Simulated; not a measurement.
**Ba2N (R-3m): a single-point run**

Wanted: a converged single-point run for Ba2N (R-3m), and a check of what comes out. The structure is shown as the input types it.

Program: an electronic-structure code. Level of theory: DFT PBE, scalar-relativistic, plane waves, PAW. These are calculated values, not measurements.

1 further run of the same task is left out (it didn't finish). Runs told in other sessions of the task aren't counted.

## Step 1: Starting point

Symmetry: R-3m, No. 166, trigonal system. Conventional cell: a = 7.605 Å, b = 7.605 Å, c = 42.996 Å, α = 90.00°, β = 90.00°, γ = 120.00°.

Coordinates:

```cif
data_structure
_symmetry_space_group_name_H-M 'R-3m:H'
_symmetry_Int_Tables_number 166
_cell_length_a 7.6050
_cell_length_b 7.6050
_cell_length_c 42.9963
_cell_angle_alpha 90.000
_cell_angle_beta 90.000
_cell_angle_gamma 120.000
_cell_volume 2153.59
loop_
_atom_site_label
_atom_site_type_symbol
_atom_site_symmetry_multiplicity
_atom_site_Wyckoff_symbol
_atom_site_fract_x
_atom_site_fract_y
_atom_site_fract_z
_atom_site_occupancy
Ba1 Ba 6 c 0.00000 0.00000 0.26778 1
N1 N 3 a 0.00000 0.00000 0.00000 1
```

## Step 2: Input and run

input.yaml reads:

```yaml
crystal:
  lattice:
    - [3.80250815, 2.1953791, 14.33211278]
    - [-3.80250815, 2.1953791, 14.33211278]
    - [0.0, -4.3907582, 14.33211278]
  atoms:
    - { symbol: Ba, position: [0.2677809647, 0.2677809647, 0.2677809647] }
    - { symbol: Ba, position: [0.7322190353, 0.7322190353, 0.7322190353] }
    - { symbol: "N", position: [0.0, 0.0, 0.0] }
basis:
  ecutwfc: 420
  ecutrho_ratio: 4
kpoints:
  mp_grid: { grid: [10, 10, 10] }
hamiltonian:
  xc: pbe
scf:
  occupations: { method: gaussian, width: 0.05 }
  max_iter: 75
output:
  forces: true
  stress: true
```

Command:

```bash
> dft run input.yaml --threads 4 --pin off --max-ram 7168MiB --backend cpu --events-out ev --progress --plain --runs-dir out
```

**Question.** How will this run end, and is anything wrong with its input?

The run converged and reported no error. That alone doesn't make the input a sound one.

Lengths in bohr were typed where ångström are read, so every distance is 1.89 times too long and the bonds are broken. The shortest distance in the input is 5.22 Å, between atoms 1 (Ba) and 3 (N).

The cure: convert the lengths to the unit that the input reads.

Time and hardware: of two timed runs behind this (inputs of 3 atoms), the shorter took 17 s of wall time and the longer 47 s, on 4 threads of Arm Neoverse V2. Of these: PBE single point, 17 s. The hosts were shared with other jobs. The program was a development build.
